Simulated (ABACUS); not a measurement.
**AlP in ABACUS: the effect of exact exchange share**

Crystal: AlP.

```
CELL_PARAMETERS angstrom
0.00000 2.72550 2.72550
2.72550 0.00000 2.72550
2.72550 2.72550 0.00000
ATOMIC_POSITIONS crystal
P 0.75000 0.75000 0.75000
Al 0.00000 0.00000 0.00000
```

Alike in all runs:

```yaml
Program: ABACUS 3.10.1
Task: single point
Potentials_or_basis: PseudoDojo NC SR 0.4.1 PBE standard
Cutoff: 1361 eV
Density_cutoff: 5442 eV
Basis: DZP LCAO (the cutoffs set its grid)
k_mesh: 4 × 4 × 4
Occupations: fermi-dirac, width 0.05 eV
Spin: no spin polarisation
```

```csv
exact exchange share,functional,gap on the mesh (eV)
0,PBE,?
0.1,PBE0-type (share 0.1),2.11
0.25,PBE0-type (share 0.25),2.96
0.4,PBE0-type (share 0.4),3.84
```

Task: What does the run with exact exchange share 0 give?

Result: gap on the mesh 1.55 eV.

Worked out: A straight line through the other rows of the gap on the mesh, of slope 5.77 eV per unit of exact exchange share, extrapolates to 1.53 eV, against the run's 1.55.

Caveats: all runs use coarse meshes; the atomic orbitals were generated for these runs and aren't a published set; the basis of atomic orbitals isn't converged, which shifts pressures, moduli and gaps; the hybrid runs on potentials with a model core (some runs); gaps of hybrids in this basis differ from plane-wave ones by up to 0.1 eV (some runs).

A k mesh can miss the band edges.

Wall-clock times with 2 atoms in the input: PBE single point, 1.4 s on 8 MPI ranks; PBE0-type single point (3 runs), 46 to 61 s each on 8 threads. They ran on AMD EPYC 9R45 (Zen 5). Launch command of the longest: `OMP_NUM_THREADS=8 abacus > log`. Each time covers all that its run computed. The hosts were shared, so the times are rough.
